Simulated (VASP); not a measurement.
# GaAs (F-43m) in VASP: further runs

The runs below take GaAs through single point, with LDA, PBEsol.

All numbers are computed with VASP 6.6.1; they aren't measurements. Logs are shortened: lines on timing, memory, paths and dates and some standing lists are left out, and cuts for length are marked.

**What was measured.**

From “Evidence of valence band perturbations in GaAsN/GaAs(001): A combined variable-angle spectroscopic ellipsometry and modulated photoreflectance investigation”, 2008, arxiv:0805.2212, for a bulk crystal of GaAs at 300 K: band gap 1.412 ± 0.01 eV (direct).

How close the calculation comes is told below.

### Step 1. Starting point

The structure is cubic, space group F-43m (No. 216). Conventional cell: a = 5.654 Å, b = 5.654 Å, c = 5.654 Å, α = 90.00°, β = 90.00°, γ = 90.00°. Around As (site symmetry -43m) lie 4 Ga at 2.45 Å. Ga (site symmetry -43m) has 4 As at 2.45 Å as nearest neighbours.

### Step 2. Single point, LDA (grid = ENCUT=400 dk=0.45 cell=3x3x2 ISMEAR=0 SIGMA=0.02 LREAL=Auto EDIFF=1e-06)

INCAR

```
SYSTEM = GaAs
PREC = Accurate
ENCUT = 400
EDIFF = 1E-6
ISMEAR = 0
SIGMA = 0.02
LREAL = Auto
LASPH = .TRUE.
NELM = 120
ALGO = Fast
ISIF = 2
LWAVE = .FALSE.
LCHARG = .FALSE.
NBANDS = 174
NCORE = 1
KPAR = 2
```

KPOINTS

```
regular mesh
0
G
  2 2 3
  0 0 0
```

POSCAR

```
GaAs
1.0
    0.0000000000      8.4805500000      8.4805500000
    8.4805500000      0.0000000000      8.4805500000
    5.6537000000      5.6537000000      0.0000000000
As Ga
18 18
Direct
    0.2500000000      0.2500000000      0.3750000000
    0.2500000000      0.2500000000      0.8750000000
    0.2500000000      0.5833333333      0.3750000000
    0.2500000000      0.5833333333      0.8750000000
    0.2500000000      0.9166666667      0.3750000000
    0.2500000000      0.9166666667      0.8750000000
    0.5833333333      0.2500000000      0.3750000000
    0.5833333333      0.2500000000      0.8750000000
    0.5833333333      0.5833333333      0.3750000000
    0.5833333333      0.5833333333      0.8750000000
    0.5833333333      0.9166666667      0.3750000000
    0.5833333333      0.9166666667      0.8750000000
    0.9166666667      0.2500000000      0.3750000000
    0.9166666667      0.2500000000      0.8750000000
    0.9166666667      0.5833333333      0.3750000000
    0.9166666667      0.5833333333      0.8750000000
    0.9166666667      0.9166666667      0.3750000000
    0.9166666667      0.9166666667      0.8750000000
    0.0000000000      0.0000000000      0.0000000000
    0.0000000000      0.0000000000      0.5000000000
    0.0000000000      0.3333333333      0.0000000000
    0.0000000000      0.3333333333      0.5000000000
    0.0000000000      0.6666666667      0.0000000000
    0.0000000000      0.6666666667      0.5000000000
    0.3333333333      0.0000000000      0.0000000000
    0.3333333333      0.0000000000      0.5000000000
    0.3333333333      0.3333333333      0.0000000000
    0.3333333333      0.3333333333      0.5000000000
    0.3333333333      0.6666666667      0.0000000000
    0.3333333333      0.6666666667      0.5000000000
    0.6666666667      0.0000000000      0.0000000000
    0.6666666667      0.0000000000      0.5000000000
    0.6666666667      0.3333333333      0.0000000000
    0.6666666667      0.3333333333      0.5000000000
    0.6666666667      0.6666666667      0.0000000000
    0.6666666667      0.6666666667      0.5000000000
```

Potentials or basis: VASP PAW LDA potentials, release 64 (As, Ga_d).

Launch:

```sh
> cat potpaw_LDA.64/As/POTCAR potpaw_LDA.64/Ga_d/POTCAR > POTCAR
> mpirun -np 4 vasp_std > vasp.out
```

OUTCAR:

```text
SYSTEM = GaAs
   PREC = Accurate
   ENCUT = 400
   EDIFF = 1E-6
   ISMEAR = 0
   LREAL = Auto
   LASPH = .TRUE.
   NELM = 120
   ISIF = 2

 Found      6 irreducible k-points:

 Following reciprocal coordinates:
            Coordinates               Weight
  0.000000  0.000000  0.000000      1.000000
  0.500000  0.000000  0.000000      2.000000
  0.500000  0.500000  0.000000      1.000000
  0.000000  0.000000  0.333333      2.000000
  0.500000  0.000000  0.333333      4.000000
  0.500000  0.500000  0.333333      2.000000
   k-points           NKPTS =      6   k-points in BZ     NKDIM =      6   number of bands    NBANDS=    174
   number of dos      NEDOS =    301   number of ions     NIONS =     36
   total plane-waves  NPLWV = 345600
   dimension x,y,z NGX =    80 NGY =   80 NGZ =   54
   dimension x,y,z NGXF=   160 NGYF=  160 NGZF=  108
   ions per type =              18  18
   NGX,Y,Z   is equivalent  to a cutoff of  11.09, 11.09, 11.23 a.u.
   NGXF,Y,Z  is equivalent  to a cutoff of  22.18, 22.18, 22.46 a.u.
 SYSTEM =  GaAs
   PREC   = accura    normal or accurate (medium, high low for compatibility)
   ISTART =      0    job   : 0-new  1-cont  2-samecut
   ICHARG =      2    charge: 1-file 2-atom 10-const
   ISPIN  =      1    spin polarized calculation?
   LNONCOLLINEAR =      F non collinear calculations
   LSORBIT =      F    spin-orbit coupling
   LASPH  =      T    aspherical Exc in radial PAW
   ENCUT  =  400.0 eV  29.40 Ry    5.42 a.u.  19.56 19.56 13.04*2*pi/ulx,y,z
   NELM   =    120;   NELMIN=  2; NELMDL= -5     # of ELM steps
   EDIFF  = 0.1E-05   stopping-criterion for ELM
   LREAL  =      T    real-space projection
   EDIFFG = 0.1E-04   stopping-criterion for IOM
   NSW    =      0    number of steps for IOM
   IBRION =     -1    ionic relax: 0-MD 1-quasi-New 2-CG
   NFREE  =      0    steps in history (QN), initial steepest desc. (CG)
   ISIF   =      2    stress and relaxation
   ISYM   =      2    0-nonsym 1-usesym 2-fastsym
   POTIM  = 0.5000    time-step for ionic-motion
   TEBEG  =    0.0;   TEEND  =   0.0 temperature during run
   PSTRESS=    0.0 pullay stress
   NELECT =     324.0000    total number of electrons
   NUPDOWN=      -1.0000    fix difference up-down
   EMIN   =  10.00;   EMAX   =-10.00  energy-range for DOS
   EFERMI =   0.00;   METHOD = LEGACY
   ISMEAR =     0;   SIGMA  =   0.02  broadening in eV -4-tet -1-fermi 0-gaus
   EFERMI_NEDOS =   21; number of points for ismear=-14 and -15
   IALGO  =     68    algorithm
   IMIX   =      4    mixing-type and parameters
     AMIX     =   0.40;   BMIX     =  1.00
     AMIX_MAG =   1.60;   BMIX_MAG =  1.00
  volume/ion in A,a.u.               =      22.59       152.44
  Fermi-wavevector in a.u.,A,eV,Ry     =   1.204628  2.276417 19.743799  1.451128
  Thomas-Fermi vector in A             =   2.340347
   LORBIT       =      0    0 simple, 1 ext, 2 COOP (PROOUT), +10 PAW based schemes
   GGA     = CA    functional components
   LHFCALC =     F    Hartree Fock is set to
   AEXX    =    0.0000 exact exchange contribution
   IVDW    =     0    specifies the selected vdW correction
   LEPSILON=     F    determine dielectric tensor
   LRPA    =     F    only Hartree local field effects (RPA)
 non-spin polarized calculation
 RMM-DIIS sequential band-by-band and
 Gauss-broadening in eV      SIGMA  =   0.02
  energy-cutoff  :      400.00
  volume of cell :      813.23
 maximum number of plane-waves:     14837
 NGX is ok and might be reduce to    80
   NGX = 39   NGY = 39   NGZ = 27

 number of electron     324.0000036 magnetization

 Free energy of the ion-electron system (eV)
  ---------------------------------------------------
  ext. energy  EPLUGINS =         0.00000000
  ---------------------------------------------------
  free energy    TOTEN  =      -172.98614080 eV

  energy without entropy =     -172.98614080  energy(sigma->0) =     -172.98614080

 E-fermi :   3.9243     XC(G=0):  -9.9097

 val. band max:        3.8104660779   @ k =   0.0000   0.0000   0.0000
 cond. band min:       4.1379242826   @ k =   0.0000   0.0000   0.0000
 fundamental gap:      0.3274582048
 Fermi energy:         3.9242779574

 k-point     1 :       0.0000    0.0000    0.0000
  band No.  band energies     occupation
      1     -11.2268      2.00000
      2     -11.2268      2.00000
      3     -11.2268      2.00000
      4     -11.2268      2.00000
      5     -11.2193      2.00000
      6     -11.2193      2.00000
[... 166 lines left out ...]
    173       5.5505      0.00000
    174       5.9994      0.00000

 k-point     2 :       0.5000    0.0000    0.0000
  band No.  band energies     occupation
      1     -11.2375      2.00000
      2     -11.2279      2.00000
      3     -11.2279      2.00000
      4     -11.2268      2.00000
      5     -11.2268      2.00000
      6     -11.2118      2.00000
[... 166 lines left out ...]
    173       6.1698      0.00000
    174       6.1925      0.00000

 k-point     3 :       0.5000    0.5000    0.0000
  band No.  band energies     occupation
      1     -11.2375      2.00000
      2     -11.2268      2.00000
      3     -11.2268      2.00000
      4     -11.2268      2.00000
      5     -11.2268      2.00000
      6     -11.2190      2.00000
[... 166 lines left out ...]
    173       6.1913      0.00000
    174       6.2315      0.00000

 k-point     4 :       0.0000    0.0000    0.3333
  band No.  band energies     occupation
      1     -11.2268      2.00000
      2     -11.2193      2.00000
      3     -11.2193      2.00000
      4     -11.2193      2.00000
      5     -11.2193      2.00000
      6     -11.2193      2.00000
[... 166 lines left out ...]
    173       6.1954      0.00000
    174       6.2610      0.00000

 k-point     5 :       0.5000    0.0000    0.3333
  band No.  band energies     occupation
      1     -11.2279      2.00000
      2     -11.2268      2.00000
      3     -11.2268      2.00000
      4     -11.2190      2.00000
      5     -11.2190      2.00000
      6     -11.2190      2.00000
[... 166 lines left out ...]
    173       7.0093      0.00000
    174       7.0397      0.00000

 k-point     6 :       0.5000    0.5000    0.3333
  band No.  band energies     occupation
      1     -11.2279      2.00000
      2     -11.2279      2.00000
      3     -11.2268      2.00000
      4     -11.2190      2.00000
      5     -11.2190      2.00000
      6     -11.2118      2.00000
[... 166 lines left out ...]
    173       7.0416      0.00000
    174       7.1006      0.00000

------------------------ aborting loop because EDIFF is reached ----------------------------------------

  FORCE on cell =-STRESS in cart. coord.  units (eV):
  Direction    XX          YY          ZZ          XY          YZ          ZX
  --------------------------------------------------------------------------------------
  -------------------------------------------------------------------------------------
  Total       -9.3608799     -9.3608799     -9.3863258     -0.0179893      0.0151196      0.0151196
  in kB      -18.4423586    -18.4423586    -18.4924910     -0.0354417      0.0297879      0.0297879
  external PRESSURE =     -18.4590694 kB  Pullay stress =       0.0000000 kB

 VOLUME and BASIS-vectors are now :
 -----------------------------------------------------------------------------
  energy-cutoff  :      400.00
  volume of cell :      813.23
      direct lattice vectors                 reciprocal lattice vectors
     0.000000000  8.480550000  8.480550000    -0.058958440  0.058958440  0.058958440
     8.480550000  0.000000000  8.480550000     0.058958440 -0.058958440  0.058958440
     5.653700000  5.653700000  0.000000000     0.088437660  0.088437660 -0.088437660

 POSITION                                       TOTAL-FORCE (eV/Angst)
 -----------------------------------------------------------------------------------
      4.24027      4.24027      4.24027        -0.000363     -0.000363      0.000862
      7.06712      7.06712      4.24027        -0.000363     -0.000363      0.000862
      7.06712      4.24027      7.06712        -0.000363     -0.000363      0.000862
      9.89397      7.06712      7.06712        -0.000363     -0.000363      0.000862
      9.89398      4.24027      9.89398        -0.000363     -0.000363      0.000862
     12.72083      7.06712      9.89398        -0.000363     -0.000363      0.000862
[... 28 lines left out ...]
      5.65370      5.65370     11.30740         0.000363      0.000363     -0.000862
      8.48055      8.48055     11.30740         0.000363      0.000363     -0.000862
 -----------------------------------------------------------------------------------
    total drift:                               -0.007340     -0.007340      0.025216

  FREE ENERGIE OF THE ION-ELECTRON SYSTEM (eV)
  ---------------------------------------------------
  free  energy   TOTEN  =      -172.9861407987 eV

  energy  without entropy=     -172.9861407987  energy(sigma->0) =     -172.98614080
```

It took 5.8 min on 4 MPI ranks of AMD EPYC 9R45 (Zen 5), shared host; peak memory 0.51 GiB.

These settings aren't checked as converged: the numbers below hold their error.

What came out:

```
Free energy            : -172.9861 eV
Pressure               : -1.8 GPa
Band gap on the k mesh : 0.33 eV
```

### Step 3. Single point, LDA (grid = ENCUT=460 dk=0.45 cell=3x3x2 ISMEAR=0 SIGMA=0.05 LREAL=Auto EDIFF=1e-06)

INCAR: that of step 2 with these lines changed.

```diff
@@ -2,6 +2,6 @@
 PREC = Accurate
-ENCUT = 400
+ENCUT = 460
 EDIFF = 1E-6
 ISMEAR = 0
-SIGMA = 0.02
+SIGMA = 0.05
 LREAL = Auto
```

KPOINTS is that of step 2.

POSCAR is that of step 2.

Potentials or basis: VASP PAW LDA potentials, release 64 (As, Ga_d).

Launch:

```sh
> cat potpaw_LDA.64/As/POTCAR potpaw_LDA.64/Ga_d/POTCAR > POTCAR
> mpirun -np 4 vasp_std > vasp.out
```

Wall time 7.1 min (4 MPI ranks of AMD EPYC 9R45 (Zen 5), shared host); peak memory 0.55 GiB.

These settings aren't checked as converged: the numbers below hold their error.

What came out:

| Item | Value |
| --- | --- |
| Free energy | -172.9847 eV |
| Pressure | -1.7 GPa |
| Band gap on the k mesh | 0.33 eV |

### Step 4. Single point, LDA (grid = ENCUT=650 dk=0.45 cell=3x3x2 ISMEAR=0 SIGMA=0.05 LREAL=Auto EDIFF=1e-06)

INCAR: that of step 3 with these lines changed.

```diff
@@ -2,3 +2,3 @@
 PREC = Accurate
-ENCUT = 460
+ENCUT = 650
 EDIFF = 1E-6
```

KPOINTS is that of step 3.

POSCAR is that of step 3.

Launch:

```sh
> cat potpaw_LDA.64/As/POTCAR potpaw_LDA.64/Ga_d/POTCAR > POTCAR
> mpirun -np 4 vasp_std > vasp.out
```

Wall time 14 min (4 MPI ranks of AMD EPYC 9R45 (Zen 5), shared host); peak memory 0.9 GiB.

These settings aren't checked as converged: the numbers below hold their error.

Results:

```yaml
Free_energy: -172.9887 eV
Pressure: -1.7 GPa
Band_gap_on_the_k_mesh: 0.33 eV
```

### Step 5. Single point, PBEsol

INCAR

```
SYSTEM = GaAs
PREC = Accurate
ENCUT = 520
EDIFF = 1E-6
ISMEAR = 0
SIGMA = 0.1
LREAL = .FALSE.
LASPH = .TRUE.
NELM = 80
ALGO = Fast
ISIF = 2
LWAVE = .FALSE.
LCHARG = .FALSE.
GGA = PS
NBANDS = 16
```

KPOINTS

```
regular mesh
0
G
  8 8 8
  0 0 0
```

POSCAR

```
GaAs
1.0
    0.0000000000      2.8268500000      2.8268500000
    2.8268500000      0.0000000000      2.8268500000
    2.8268500000      2.8268500000      0.0000000000
As Ga
1 1
Direct
    0.7500000000      0.7500000000      0.7500000000
    0.0000000000      0.0000000000      0.0000000000
```

Potentials or basis: VASP PAW PBE potentials, release 54 (As, Ga_d).

Launch:

```sh
> cat potpaw_PBE.54/As/POTCAR potpaw_PBE.54/Ga_d/POTCAR > POTCAR
> mpirun -np 1 vasp_std > vasp.out
```

OUTCAR:

```text
SYSTEM = GaAs
   PREC = Accurate
   ENCUT = 520
   EDIFF = 1E-6
   ISMEAR = 0
   LREAL = .FALSE.
   LASPH = .TRUE.
   NELM = 80
   ISIF = 2
   GGA = PS

 ion  position               nearest neighbor table
   1  0.750  0.750  0.750-   2 2.45   2 2.45   2 2.45   2 2.45
   2  0.000  0.000  0.000-   1 2.45   1 2.45   1 2.45   1 2.45

  LATTYP: Found a face centered cubic cell.
 ALAT       =     5.6537000000

  Lattice vectors:

 A1 = (   0.0000000000,   2.8268500000,   2.8268500000)
[... 741 lines left out ...]

------------------------ aborting loop because EDIFF is reached ----------------------------------------

  FORCE on cell =-STRESS in cart. coord.  units (eV):
  Direction    XX          YY          ZZ          XY          YZ          ZX
  --------------------------------------------------------------------------------------
  -------------------------------------------------------------------------------------
  Total        0.0620044      0.0620044      0.0620044      0.0000000      0.0000000      0.0000000
  in kB        2.1988471      2.1988471      2.1988471      0.0000000      0.0000000      0.0000000
  external PRESSURE =       2.1988471 kB  Pullay stress =       0.0000000 kB

 VOLUME and BASIS-vectors are now :
 -----------------------------------------------------------------------------
  energy-cutoff  :      520.00
  volume of cell :       45.18
      direct lattice vectors                 reciprocal lattice vectors
     0.000000000  2.826850000  2.826850000    -0.176875321  0.176875321  0.176875321
     2.826850000  0.000000000  2.826850000     0.176875321 -0.176875321  0.176875321
     2.826850000  2.826850000  0.000000000     0.176875321  0.176875321 -0.176875321

 POSITION                                       TOTAL-FORCE (eV/Angst)
 -----------------------------------------------------------------------------------
      4.24027      4.24027      4.24027        -0.000000      0.000000      0.000000
      0.00000      0.00000      0.00000         0.000000     -0.000000     -0.000000
 -----------------------------------------------------------------------------------
    total drift:                                0.000000      0.000000     -0.000000

  FREE ENERGIE OF THE ION-ELECTRON SYSTEM (eV)
  ---------------------------------------------------
  free  energy   TOTEN  =        -9.0872601468 eV

  energy  without entropy=       -9.0872580368  energy(sigma->0) =       -9.08725909
```

stdout:

```text
POSCAR found type information on POSCAR AsGa
 POSCAR found :  2 types and       2 ions
 scaLAPACK will be used
 -----------------------------------------------------------------------------
|                                                                             |
|                                                                             |
|     You enforced a specific xc type in the INCAR file but a different       |
|     I HOPE YOU KNOW WHAT YOU ARE DOING!                                     |
|                                                                             |
 -----------------------------------------------------------------------------

 LDA part: xc-table for (Slater+PW92), standard interpolation
 POSCAR, INCAR and KPOINTS ok, starting setup
 FFT: planning ... GRIDC
 FFT: planning ... GRID_SOFT
 FFT: planning ... GRID
 WAVECAR not read
 entering main loop
```

Run time: 19 s. Hardware: 1 thread of Intel Xeon Platinum 8488C (Sapphire Rapids), shared host; peak memory 0.17 GiB.

Results:

- Free energy: -9.0873 eV
- Pressure: 0.2 GPa
- Band gap on the k mesh: 0.46 eV, direct

Caveat: the PAW data sets were made with another functional, which shifts forces and pressure a little.

### Step 6. For comparison

An earlier run on the cell as given: functional PBEsol; potentials or basis VASP PAW PBE potentials, release 64 (As, Ga_d); cutoff 520 eV; k mesh 8 × 8 × 8; occupations fermi-dirac, width 0.05 eV; no spin polarisation.

- Pressure: 0.3 GPa
- Band gap on the k mesh: 0.46 eV, direct

### Step 7. Against experiment

Step 5. Against the measured gap of GaAs, 1.412 eV (direct; 300 K; “Evidence of valence band perturbations in GaAsN/GaAs(001): A combined variable-angle spectroscopic ellipsometry and modulated photoreflectance investigation”, 2008, arxiv:0805.2212), the calculated 0.46 eV is off by -0.96 eV. 3 values of this kind are on record (1.412 to 1.51 eV); this one was drawn at random among those near their median, those with a stated uncertainty first. Spin-orbit coupling on As, Ga is left out. The value is that of PBEsol on a finite k mesh, which can miss the band edges, without temperature or zero-point motion. Semilocal functionals fall short of measured gaps as a rule.
